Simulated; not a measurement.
**La₃In: one input, then a changed one**

The cell is COD entry 1538828, as deposited and not checked against the literature; nothing was relaxed.

First run: DFT, PBE, all-electron PAW with datasets made for the crystal, scalar-relativistic.

Command: `dft run input.yaml --threads 1 --pin off --max-ram 4096MiB --backend cpu --events-out ev --progress --plain --runs-dir out` The run took 69 s on 1 thread of Arm Neoverse V1, with other jobs on the host, peak memory 0.84 GiB.

```yaml
crystal:
  lattice:
    - [5.0854, 0.0, 0.0]
    - [0.0, 5.0854, 0.0]
    - [0.0, 0.0, 5.0854]
  atoms:
    - { symbol: La, position: [0.0, 0.5, 0.5] }
    - { symbol: La, position: [0.5, 0.0, 0.5] }
    - { symbol: La, position: [0.5, 0.5, 0.0] }
    - { symbol: In, position: [0.0, 0.0, 0.0] }
kpoints:
  mp_grid: { grid: [7, 7, 7] }
  band_path:
    path:
      - [0.0, 0.0, 0.0]
      - [0.0, 0.5, 0.0]
      - [0.5, 0.5, 0.0]
      - [0.0, 0.0, 0.0]
      - [0.5, 0.5, 0.5]
      - [0.0, 0.5, 0.0]
      - [0.5, 0.5, 0.5]
      - [0.5, 0.5, 0.0]
    npoints: 8
scf:
  occupations: { method: fermi_dirac, width: 0.05 }
hamiltonian:
  xc: pbe
  pseudopotentials: { kind: all_electron, datasets: crystal }
output:
  forces: true
  stress: true
  eigenvalues: true
  efg: { contact_densities: true }
```

Result: converged; pressure -0.13 GPa; no gap on the k mesh; 9 SCF iterations.

No spin–orbit coupling, which matters for the heavy atoms here.

A second run of a changed input logged this at its end:

```
SCF iter  36: F=—  HF=-853371.988676 eV  |F-HF|=—  |Δ(HF+E_count)|=   1.51e-3  Δρ=1.38e-2  dr2=6.37e-1  ethr=1.40e-3  ⟨swp⟩=2.0  Hψ=1465  notcnv=0
SCF iter  37: F=—  HF=-853371.987186 eV  |F-HF|=—  |Δ(HF+E_count)|=   1.49e-3  Δρ=1.38e-2  dr2=6.31e-1  ethr=1.38e-3  ⟨swp⟩=2.0  Hψ=1461  notcnv=0
SCF iter  38: F=—  HF=-853371.985712 eV  |F-HF|=—  |Δ(HF+E_count)|=   1.47e-3  Δρ=1.37e-2  dr2=6.26e-1  ethr=1.37e-3  ⟨swp⟩=2.0  Hψ=1482  notcnv=0
SCF iter  39: F=—  HF=-853371.984253 eV  |F-HF|=—  |Δ(HF+E_count)|=   1.46e-3  Δρ=1.37e-2  dr2=6.20e-1  ethr=1.36e-3  ⟨swp⟩=2.0  Hψ=1452  notcnv=0
SCF iter  40: F=—  HF=-853371.982811 eV  |F-HF|=—  |Δ(HF+E_count)|=   1.44e-3  Δρ=1.36e-2  dr2=6.15e-1  ethr=1.35e-3  ⟨swp⟩=2.0  Hψ=1475  notcnv=0
SCF iter  41: F=—  HF=-853371.981383 eV  |F-HF|=—  |Δ(HF+E_count)|=   1.43e-3  Δρ=1.36e-2  dr2=6.10e-1  ethr=1.34e-3  ⟨swp⟩=2.0  Hψ=1477  notcnv=0
SCF iter  42: F=—  HF=-853371.979971 eV  |F-HF|=—  |Δ(HF+E_count)|=   1.41e-3  Δρ=1.35e-2  dr2=6.05e-1  ethr=1.33e-3  ⟨swp⟩=2.0  Hψ=1474  notcnv=0
SCF iter  43: F=—  HF=-853371.978574 eV  |F-HF|=—  |Δ(HF+E_count)|=   1.40e-3  Δρ=1.35e-2  dr2=5.99e-1  ethr=1.31e-3  ⟨swp⟩=2.0  Hψ=1456  notcnv=0
SCF iter  44: F=—  HF=-853371.977192 eV  |F-HF|=—  |Δ(HF+E_count)|=   1.38e-3  Δρ=1.34e-2  dr2=5.94e-1  ethr=1.30e-3  ⟨swp⟩=2.0  Hψ=1476  notcnv=0
SCF iter  45: F=—  HF=-853371.975824 eV  |F-HF|=—  |Δ(HF+E_count)|=   1.37e-3  Δρ=1.33e-2  dr2=5.89e-1  ethr=1.29e-3  ⟨swp⟩=2.0  Hψ=1479  notcnv=0
SCF iter  46: F=—  HF=-853371.974471 eV  |F-HF|=—  |Δ(HF+E_count)|=   1.35e-3  Δρ=1.33e-2  dr2=5.84e-1  ethr=1.28e-3  ⟨swp⟩=2.0  Hψ=1489  notcnv=0
SCF iter  47: F=—  HF=-853371.973133 eV  |F-HF|=—  |Δ(HF+E_count)|=   1.34e-3  Δρ=1.32e-2  dr2=5.79e-1  ethr=1.27e-3  ⟨swp⟩=2.0  Hψ=1469  notcnv=0
SCF iter  48: F=—  HF=-853371.971808 eV  |F-HF|=—  |Δ(HF+E_count)|=   1.32e-3  Δρ=1.32e-2  dr2=5.74e-1  ethr=1.26e-3  ⟨swp⟩=2.0  Hψ=1452  notcnv=0
SCF iter  49: F=—  HF=-853371.970497 eV  |F-HF|=—  |Δ(HF+E_count)|=   1.31e-3  Δρ=1.31e-2  dr2=5.69e-1  ethr=1.25e-3  ⟨swp⟩=2.0  Hψ=1498  notcnv=0
SCF iter  50: F=—  HF=-853371.969202 eV  |F-HF|=—  |Δ(HF+E_count)|=   1.30e-3  Δρ=1.31e-2  dr2=5.64e-1  ethr=1.24e-3  ⟨swp⟩=2.0  Hψ=1481  notcnv=0
Error: did not converge after 50 iterations: dr2 = 5.64e-1 (threshold 1.00e-7), under the density mixer `anderson`; raise `scf.max_iter`, which need not help a stalled SCF, or adjust the mixing (`scf.mixing`) or, under a smearing, its width (`scf.occupations.width`, in either direction: another width is another result); this SCF holds its density and magnetisation to the symmetry operations that it keeps, and cannot end on a state that breaks one of them: if the state sought breaks one, re-run with `crystal.symmetry.detect: false`, without `crystal.symmetry.time_reversal: true`, on a non-collinear deck whose state breaks time reversal, with `crystal.symmetry.time_reversal: false` beside it (there exact exchange or a DFT+U term alone can polarise the run; a magnetic state wants starting moments), where the deck allows it (that run may end on another state, and need not converge either); this run sums exchange and correlation on more points than the dense box has (`basis.xc_grid`), where a deck that converges on the dense box may not converge: try another level (where the key is left out runs that use forces, runs that use the stress, dielectric runs by a finite field, finite-displacement phonons, runs of phonons.displacement_patterns under a GGA or a meta-GGA, phonons by method: dfpt, dielectric runs by the response, runs on support functions, runs on PAW files under a meta-GGA or a hybrid on one, runs at kind: all_electron or under a hybrid on a GGA, runs under a text's formulas of a gradient, and runs on PAW files that evaluate rPW86 or Becke's exchange or LYP's correlation can take a finer level, which can go by the root key accuracy; a number is taken as typed), or, where it is served, `1`, the dense box, on which forces and the stress change with where the atoms sit on the grid; a lower level also moves a field's Born charges, by the response (dielectric, § Limitations, in the input reference) or by a finite field; under a meta-GGA, try another mixer (`scf.mixing.algorithm: broyden`); mind that the stability of the state on which such a run converges can go unchecked at the default of `scf.lower_state_search`; see `basis.xc_grid`, Limitations
```

**Question.** What was wrong with the input?

**Answer.** Mixing far too weak, by this change (others could give a like log):
```diff
@@ -24,4 +24,6 @@
 scf:
   occupations: { method: fermi_dirac, width: 0.05 }
+  mixing: { algorithm: anderson, beta: 0.005, ndim: 1 }
+  max_iter: 50
 hamiltonian:
   xc: pbe
```
